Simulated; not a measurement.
# Zn2SeS (P-4m2): how far a G0W0 gap depends on its settings, part 3 of 3

Plane waves. The steps go on from the part before.

## (9) A finer mesh, 6×6×4

Input file input.yaml:

```yaml
crystal:
  lattice:
    - [3.9090792117, 0.0, 0.0]
    - [0.0, 3.9090792117, 0.0]
    - [0.0, 0.0, 5.5226479056]
  atoms:
    - { symbol: Zn, position: [0.5, 0.0, 0.7629112388] }
    - { symbol: Zn, position: [0.0, 0.5, 0.2370887612] }
    - { symbol: Se, position: [0.0, 0.0, 0.5] }
    - { symbol: S, position: [0.5, 0.5, 0.0] }
kpoints:
  mp_grid: { grid: [6, 6, 4] }
hamiltonian:
  xc: r2scan
scf:
  occupations: { method: fixed }
gw:
  n_empty_bands: 137
  ecut_chi: 80
  qp_bands: [v2, c2]
  qp_kpoints: band_edges
  screening: { model: contour_deformation }
```

Started as:

```
$ dft run input.yaml --threads 2 --pin off --max-ram 3686MiB --backend cpu --events-out ev --progress --plain --runs-dir out
```

Log:

```text
Warning: RAYON_NUM_THREADS=2 ignored (pool sized by the plan → 2); use --threads N
Engine: dft, aarch64-unknown-linux-gnu
Pseudopotentials: kind: paw
Pseudopotential: Zn, paw, valence charge 12, recommended cutoff 500 eV (meta_gga), Zn.paw
Pseudopotential: Se, paw, valence charge 16, recommended cutoff 500 eV (meta_gga), Se.paw
Pseudopotential: S, paw, valence charge 6, recommended cutoff 500 eV (meta_gga), S.paw
Functional definition: r2SCAN
  parameter k0 = 0.174
  parameter k1 = 0.065
  parameter a1 = 4.9479
  exchange = r2scan_x(k0 = k0, k1 = k1, a1 = a1)
  correlation = r2scan_c
Crystal: 4 atoms, lattice volume = 84.391 Å³
Basis set: ecut = 500 eV, 2157 PW (Γ), exchange–correlation on 120×120×180 points (64 copies of the dense FFT grid, shifted against one another)
Bands: 28, of which v1, the nominal top of the filled ones, is band 23 counted from 1 (22 counted from 0)
Symmetry: 8 space group operations
Space group: P-4m2 (ITA 115), of the structure as read, at distance tolerance 4.4e-5 Å
k-points: 30 of 144 (time reversal used)
Non-local potential: Zn, projectors of the file, l = 0: 2, l = 1: 2, l = 2: 3, l = 3: 1
Non-local potential: Se, projectors of the file, l = 0: 2, l = 1: 2, l = 2: 3, l = 3: 1
Non-local potential: S, projectors of the file, l = 0: 2, l = 1: 2, l = 2: 2
PAW form: soft (Blöchl's): semilocal exchange-correlation on the pseudo side does not see the compensation charge
PAW frozen core: Zn, regenerated for the run's functional (the file was generated under x = pbe(κ = 0.804, μ = 0.2195149727645171), c = pbe(β = 0.06672455060314922))
PAW frozen core: Se, regenerated for the run's functional (the file was generated under x = pbe(κ = 0.804, μ = 0.2195149727645171), c = pbe(β = 0.06672455060314922))
PAW frozen core: S, regenerated for the run's functional (the file was generated under x = pbe(κ = 0.804, μ = 0.2195149727645171), c = pbe(β = 0.06672455060314922))
PAW one-centre angular grid: Zn, 590 points (default); XC on 261 of its mesh's 2673 points in the sphere
PAW one-centre angular grid: Se, 590 points (default); XC on 160 Gauss nodes
PAW one-centre angular grid: S, 302 points (default); XC on 160 Gauss nodes
Initial density: superposition of atomic densities (neutral atoms: chi_scale 0, normalization atom), corrected by the library's trained network
Initial wavefunctions: pseudopotential atomic-orbital guess
Functional: x = r2scan, c = r2scan; τ floored in thin density (d = 2e-4 eV/Å³)
SCF iter   1: F=—  HF=-13038.913345 eV  |F-HF|=—  |Δ(HF+E_count)|=         —  Δρ=1.48e-2  dr2=9.11e-2  dr2_τ=1.22e-2  ethr=1.77e-3  ⟨swp⟩=4.6  Hψ=3393  notcnv=0  defer=85
preconditioner: auto → Resta (q_TF=auto, 2.466 Å⁻¹)  ε∞=5.3  [insulator: Δε(μ)=2.176 eV  Ē_g=11.741 eV  n_scr=20 (ndim 8)  ℏωp=24.3 eV  f_vac=0.069  ε∞_Penn≈5.3]
SCF iter   2: F=—  HF=-13038.909984 eV  |F-HF|=—  |Δ(HF+E_count)|=   3.36e-3  Δρ=2.16e-3  dr2=3.40e-3  dr2_τ=4.79e-4  ethr=1.98e-4  ⟨swp⟩=2.3  Hψ=1635  notcnv=0  defer=86
SCF iter   3: F=—  HF=-13038.907230 eV  |F-HF|=—  |Δ(HF+E_count)|=   2.75e-3  Δρ=3.14e-3  dr2=4.15e-3  dr2_τ=2.62e-5  ethr=7.39e-6  ⟨swp⟩=2.4  Hψ=1365  notcnv=0  defer=90
SCF iter   4: F=—  HF=-13038.906887 eV  |F-HF|=—  |Δ(HF+E_count)|=   3.43e-4  Δρ=8.71e-4  dr2=4.29e-4  dr2_τ=8.01e-6  ethr=7.39e-6  ⟨swp⟩=3.0  Hψ=1552  notcnv=0  defer=90
SCF iter   5: F=—  HF=-13038.906844 eV  |F-HF|=—  |Δ(HF+E_count)|=   4.31e-5  Δρ=1.85e-4  dr2=2.76e-5  dr2_τ=7.87e-7  ethr=9.34e-7  ⟨swp⟩=2.0  Hψ=1556  notcnv=0  defer=90
SCF iter   6: F=—  HF=-13038.906859 eV  |F-HF|=—  |Δ(HF+E_count)|=   1.44e-5  Δρ=7.05e-5  dr2=5.81e-6  dr2_τ=1.89e-7  ethr=6.01e-8  ⟨swp⟩=2.9  Hψ=1546  notcnv=0  defer=30
SCF iter   7: F=—  HF=-13038.906859 eV  |F-HF|=—  |Δ(HF+E_count)|=   6.34e-7  Δρ=2.42e-5  dr2=4.30e-7  dr2_τ=3.42e-9  ethr=1.26e-8  ⟨swp⟩=2.0  Hψ=1320  notcnv=0  defer=30
SCF iter   8: F=-13038.906859 eV  HF=-13038.906859 eV  |F-HF|=5.98e-9  |Δ(HF+E_count)|=   2.26e-7  Δρ=7.71e-6  dr2=3.91e-8  dr2_τ=4.40e-10  ethr=2.17e-10  ⟨swp⟩=7.9  Hψ=3647  notcnv=0
SCF 1 converged in 8 iterations: F = -13038.906859 eV  dr2 = 3.91e-8
NSCF: frozen V_eff on 30 k-points
G₀W₀ screening: q 1/30
G₀W₀ screening: q 2/30 (q-point 17)
G₀W₀ screening: q 3/30 (q-point 5)
G₀W₀ screening: q 4/30 (q-point 8)
G₀W₀ screening: q 5/30 (q-point 14)
G₀W₀ screening: q 6/30 (q-point 16)
G₀W₀ screening: q 7/30 (q-point 18)
G₀W₀ screening: q 8/30 (q-point 20)
G₀W₀ screening: q 9/30 (q-point 23)
G₀W₀ screening: q 10/30 (q-point 26)
G₀W₀ screening: q 11/30 (q-point 4)
G₀W₀ screening: q 12/30 (q-point 6)
G₀W₀ screening: q 13/30 (q-point 7)
G₀W₀ screening: q 14/30 (q-point 9)
G₀W₀ screening: q 15/30 (q-point 11)
G₀W₀ screening: q 16/30 (q-point 13)
G₀W₀ screening: q 17/30 (q-point 15)
G₀W₀ screening: q 18/30 (q-point 19)
G₀W₀ screening: q 19/30 (q-point 21)
G₀W₀ screening: q 20/30 (q-point 22)
G₀W₀ screening: q 21/30 (q-point 24)
G₀W₀ screening: q 22/30 (q-point 25)
G₀W₀ screening: q 23/30 (q-point 27)
G₀W₀ screening: q 24/30 (q-point 2)
G₀W₀ screening: q 25/30 (q-point 10)
G₀W₀ screening: q 26/30 (q-point 12)
G₀W₀ screening: q 27/30 (q-point 29)
G₀W₀ screening: q 28/30 (q-point 3)
G₀W₀ screening: q 29/30 (q-point 28)
G₀W₀ screening: q 30/30
G₀W₀ self-energy: k 1/10
G₀W₀ self-energy: k 2/10
G₀W₀ self-energy: k 3/10
G₀W₀ self-energy: k 4/10
G₀W₀ self-energy: k 5/10
G₀W₀ self-energy: k 6/10
G₀W₀ self-energy: k 7/10
G₀W₀ self-energy: k 8/10
G₀W₀ self-energy: k 9/10
G₀W₀ self-energy: k 10/10
SCF converged after 8 iterations
Free energy (F): -13038.906859 eV
Harris-Foulkes:  -13038.906859 eV  (|F-HF|=5.98e-9)
Internal energy: -13038.906859 eV  (E = F + TS)
E sigma→0 (E₀):  -13038.906859 eV
Fermi energy:    6.155426 eV
--- Per-component energies (eV) ---
  E_band       = -400.397572
  E_kinetic    = 487.100429
  E_local      = -6596.283075  (includes V_loc(G=0)·N_el)
  E_nonlocal   = 669.468036
  E_hartree    = 2975.702762
  E_xc         = -438.023633
  E_vxc        = -307.512054  (∫ρ·V_xc dr)
  E_paw        = -6235.316141  (= ΣΔE_a)
  E_vpaw       = -619.987899  (= ΣTr[D̂ρ^β])
  E_aug_tail   = -0.000296  (compensation charges beyond the density's cutoff)
  E_vtau       = 15.404729  (kinetic-family band-sum trace: ∫τ·v_τ [+ j·A + Jᵃ·Aᵃ] dr)
  E_ewald      = -3899.315167
  E_core_change = -2.239774  (= ΣΔE_core)
  E_smearing   = -0.000000  (= −TS)
  E_closure    = -0.000000  (closes the sum)
  Σ components = -13038.906859   (vs F -13038.906859, Δ=0.00e0)
--- Band table (eV; the first three rows and the last of 30) ---
  k-point 0: bands = ["-41.2609", "-41.2609", "-41.2584", "-41.2495", "-41.2431", "-7.6233", "-6.4266", "-0.5388", "-0.5218", "-0.5218", "-0.4646", "-0.1981", "-0.1981", "-0.0481", "-0.0470", "0.0193", "0.1648", "1.3761", "3.7763", "3.7763", "6.0915", "6.1554", "6.1554", "8.3233", "9.6700", "10.2401", "12.7061", "12.7061"]
  k-point 1: bands = ["-41.2609", "-41.2609", "-41.2584", "-41.2495", "-41.2431", "-7.4735", "-6.6293", "-0.5493", "-0.4881", "-0.4881", "-0.4851", "-0.2536", "-0.2536", "-0.0669", "-0.0387", "0.0055", "0.0109", "2.0463", "4.0325", "4.0325", "4.9678", "5.7519", "5.7519", "9.4937", "10.0480", "10.5140", "11.9893", "13.3742"]
  k-point 2: bands = ["-41.2609", "-41.2609", "-41.2584", "-41.2495", "-41.2431", "-7.1290", "-7.0255", "-0.5611", "-0.5104", "-0.4245", "-0.4245", "-0.3383", "-0.3383", "-0.0997", "-0.0539", "-0.0252", "-0.0025", "3.3746", "3.4109", "4.4780", "4.4780", "5.1749", "5.1749", "10.5355", "10.6052", "11.0056", "11.0970", "14.9653"]
  k-point 29: bands = ["-41.2610", "-41.2610", "-41.2581", "-41.2487", "-41.2433", "-6.5061", "-6.3359", "-0.3904", "-0.3904", "-0.2797", "-0.2200", "-0.0875", "-0.0875", "-0.0838", "-0.0838", "0.3022", "0.3111", "1.3910", "1.3910", "3.2114", "3.2889", "3.2889", "3.4208", "12.0067", "12.0799", "12.4190", "12.4190", "14.1361"]
--- G₀W₀: contour deformation, 6 samples at zero and on the imaginary axis and 2 off it, 144 q-points, 137 empty bands' worth ---
  eigenvalues of the whole cell's RPA ε∞ on this k-mesh (on a slab, of 1 + 4πα/V) = 5.4910, 5.6387, 5.6387; static W/v taken at q = 0 is 0.179007
  bands read: the sum over 160 bands ends inside a degenerate multiplet in 2 slots, whose members it reads at an even weight; the widest, k=1: bands 160 to 161 (counted from 1) at 1/2 each
  gw.qp_kpoints: band_edges: 10 of 30 stored k-points solved, in 1 pass; an edge of the gap read off the rows below is read off those points alone
    valence top: of the k-points left out ik 10 came nearest to being solved in a further pass, in band 23 (counted from 1, as in the quasiparticle table): it holds the edge there only if its correction is more favourable than any solved in that band by at least 0.593 eV; those differ by 0.108 eV
    conduction bottom: of the k-points left out ik 8 came nearest to being solved in a further pass, in band 24 (counted from 1, as in the quasiparticle table): it holds the edge there only if its correction is more favourable than any solved in that band by at least 1.312 eV; those differ by 0.533 eV
    ik  band        ε_KS         Σx   Σc(E_QP)       V_xc       Z   E_QP_lin       E_QP  E_QP is
     0    22      6.1554   -22.5266     2.3712   -19.6984  0.7870     5.6961     5.6984  root
     0    23      6.1554   -22.5266     2.3712   -19.6984  0.7870     5.6961     5.6984  root
     0    24      8.3233    -9.1679    -3.5692   -13.1631  0.8136     8.7509     8.7493  root
     0    25      9.6700    -7.2377    -3.4451   -10.8965  0.8192     9.8842     9.8838  root
     1    22      5.7519   -21.7616     2.4077   -18.8637  0.7853     5.2589     5.2617  root
     1    23      5.7519   -21.7616     2.4077   -18.8637  0.7853     5.2589     5.2617  root
     1    24      9.4937    -9.5064    -3.5628   -13.5258  0.8062     9.9524     9.9503  root
     1    25     10.0480    -7.6078    -3.5576   -11.4877  0.8162    10.3713    10.3703  root
     3    22      5.6800   -22.1158     2.4809   -19.1398  0.7831     5.1820     5.1849  root
     3    23      6.0767   -22.3245     2.3754   -19.4881  0.7867     5.6135     5.6158  root
     3    24      9.2990    -9.6178    -3.5624   -13.6430  0.8070     9.7639     9.7618  root
     3    25     10.1430    -7.8980    -3.5727   -11.8151  0.8147    10.4887    10.4875  root
     4    22      5.7452   -21.6610     2.3979   -18.7765  0.7854     5.2559     5.2586  root
     4    23      5.7865   -22.1550     2.4455   -19.2277  0.7841     5.3021     5.3047  root
     4    24      9.6670    -9.0746    -3.7446   -13.3307  0.8064    10.1813    10.1785  root
     4    25     10.4153    -7.8009    -3.6741   -11.8602  0.8126    10.8021    10.8005  root
     6    22      4.6465   -20.8152     2.6491   -17.5977  0.7761     4.0735     4.0781  root
     6    23      5.8143   -21.6201     2.3709   -18.7744  0.7861     5.3369     5.3395  root
     6    24     10.3514    -8.6040    -3.9074   -13.0379  0.8026    10.8812    10.8780  root
     6    25     10.8569    -8.6310    -3.8674   -13.0227  0.8063    11.3844    11.3811  root
     7    22      5.2975   -21.5117     2.5323   -18.4674  0.7808     4.7822     4.7855  root
     7    23      5.6713   -21.2198     2.3623   -18.3751  0.7860     5.1862     5.1889  root
     7    24      9.7705    -8.6650    -3.8102   -13.0083  0.8083    10.3067    10.3037  root
     7    25     10.7162    -8.5212    -3.8516   -12.8979  0.8064    11.2445    11.2414  root
    11    22      5.2534   -21.2040     2.4620   -18.2411  0.7830     4.7495     4.7525  root
    11    23      5.5898   -20.5707     2.2931   -17.7995  0.7872     5.1089     5.1117  root
    11    24      9.3915    -8.6750    -3.7209   -12.8887  0.8106     9.8868     9.8843  root
    11    25      9.6686    -8.7379    -3.7552   -13.0559  0.8122    10.2346    10.2314  root
    13    22      4.9956   -20.8249     2.5197   -17.7578  0.7803     4.4441     4.4481  root
    13    23      5.7580   -22.1060     2.4585   -19.1661  0.7837     5.2738     5.2765  root
    13    24     10.2989    -9.3847    -3.9008   -13.8621  0.8005    10.8795    10.8756  root
    13    25     11.5107    -7.8826    -3.8014   -12.0750  0.8057    11.9036    11.9017  root
    14    22      5.1254   -21.5955     2.5796   -18.4924  0.7798     4.5984     4.6019  root
    14    23      5.4266   -21.1958     2.4667   -18.2221  0.7825     4.9164     4.9196  root
    14    24     11.0180    -9.6276    -4.1686   -14.5510  0.7934    11.7804    11.7728  root
    14    25     11.2182    -9.0926    -4.1562   -13.8632  0.7953    11.8377    11.8325  root
    27    22      3.8443   -19.1309     2.7313   -15.8382  0.7686     3.2779     3.2829  root
    27    23      4.0437   -19.0932     2.5521   -15.9757  0.7761     3.4734     3.4782  root
    27    24      9.3798    -7.3016    -3.4111   -10.9343  0.8187     9.6019     9.6014  root
    27    25      9.8507    -7.0905    -3.4363   -10.6894  0.8191    10.0136    10.0133  root
```

Wall time 4.9 min (2 threads of Arm Neoverse V1, shared host); peak memory 0.76 GiB.

With 137 empty bands and 80 eV for the screening, the 6×6×4 mesh shows 2.17 eV for r2SCAN and 3.05 eV for the quasiparticles (+0.88 eV). The renormalisation factors Z of the two edge bands lie between 0.78 and 0.82.

## (10) Norm-conserving pseudopotentials

Edit input.yaml of step 9 so:

```diff
@@ -11,5 +11,6 @@
 kpoints:
-  mp_grid: { grid: [6, 6, 4] }
+  mp_grid: { grid: [4, 4, 2] }
 hamiltonian:
   xc: r2scan
+  pseudopotentials: { kind: nc }
 scf:
@@ -17,4 +18,4 @@
 gw:
-  n_empty_bands: 137
-  ecut_chi: 80
+  n_empty_bands: 317
+  ecut_chi: 140
   qp_bands: [v2, c2]
```

Started as:

```
$ dft run input.yaml --threads 2 --pin off --max-ram 3686MiB --backend cpu --events-out ev --progress --plain --runs-dir out
```

Log, shortened:

```text
Warning: RAYON_NUM_THREADS=2 ignored (pool sized by the plan → 2); use --threads N
[...]
Pseudopotentials: kind: nc
Pseudopotential: Zn, nc, valence charge 20, recommended cutoff 1306.14654 eV (normal), Zn.nc.paw
Pseudopotential: Se, nc, valence charge 16, recommended cutoff 1230 eV (normal), Se.nc.paw
Pseudopotential: S, nc, valence charge 6, recommended cutoff 770 eV (normal), S.nc.paw
[... 1 set-up line as earlier in the session ...]
[...]
Crystal: 4 atoms, lattice volume = 84.391 Å³
[...]
     7    32     12.3779    -8.4596    -4.3271   -13.1657  0.7934    12.7593    12.7569  root
     7    33     12.3807    -8.8950    -4.4335   -13.8060  0.7901    12.8620    12.8582  root
    10    30      5.1134   -19.1570     2.6222   -15.8341  0.7613     4.4025     4.4127  root
    10    31      5.3112   -19.1336     2.4614   -15.9713  0.7691     4.6006     4.6104  root
    10    32     10.6431    -7.2256    -3.5860   -10.9348  0.8098    10.7665    10.7663  root
    10    33     11.1113    -7.0275    -3.5826   -10.6838  0.8103    11.1851    11.1850  root
```

Run time: 7.5 min. Hardware: 2 threads of Arm Neoverse V1, shared host; peak memory 2.2 GiB.

With 317 empty bands and 140 eV for the screening, the 4×4×2 mesh shows 2.18 eV for r2SCAN and 2.98 eV for the quasiparticles (+0.80 eV). The renormalisation factors Z of the two edge bands lie between 0.77 and 0.81.

## (11) Results

What follows sums up all 3 parts.

| start | potentials | frequencies | empty bands | cutoff (eV) | mesh | Kohn-Sham gap (eV) | G0W0 gap (eV) |
| --- | --- | --- | --- | --- | --- | --- | --- |
| r2SCAN | PAW | full | 137 | 80 | 4×4×2 | 2.16 | 3.01 |
| r2SCAN | PAW | full | 317 | 140 | 4×4×2 | 2.16 | 2.97 |
| r2SCAN | PAW | full | 583 | 210 | 4×4×2 | 2.16 | 2.97 |
| HSE06 | PAW | full | 317 | 140 | 4×4×2 | 2.77 | 3.27 |
| LDA | PAW | full | 317 | 140 | 4×4×2 | 1.36 | 2.53 |
| PBE | PAW | full | 317 | 140 | 4×4×2 | 1.61 | 2.67 |
| r2SCAN | PAW | pole | 317 | 140 | 4×4×2 | 2.16 | 2.95 |
| r2SCAN | PAW | full | 137 | 80 | 6×6×4 | 2.17 | 3.05 |
| r2SCAN | NC | full | 317 | 140 | 4×4×2 | 2.18 | 2.98 |

Gaps are those on each run's own mesh.

**Reading.** With bands and cutoff raised together, from 137 bands at 80 eV to 583 at 210 eV, the gap moves by -0.04 eV, and on the last rung by +0.01 eV; extrapolated in 1/N from the last two rungs, the limit on this k mesh would lie near 3.0 eV. The starting point matters: against r2SCAN, HSE06 gives +0.30 eV, LDA gives -0.44 eV, PBE gives -0.30 eV. The plasmon pole changes the gap by -0.017 eV. Norm-conserving potentials change it by +0.016 eV. On the finer mesh the quasiparticle shift is +0.88 eV, against +0.85 eV on the coarse one.
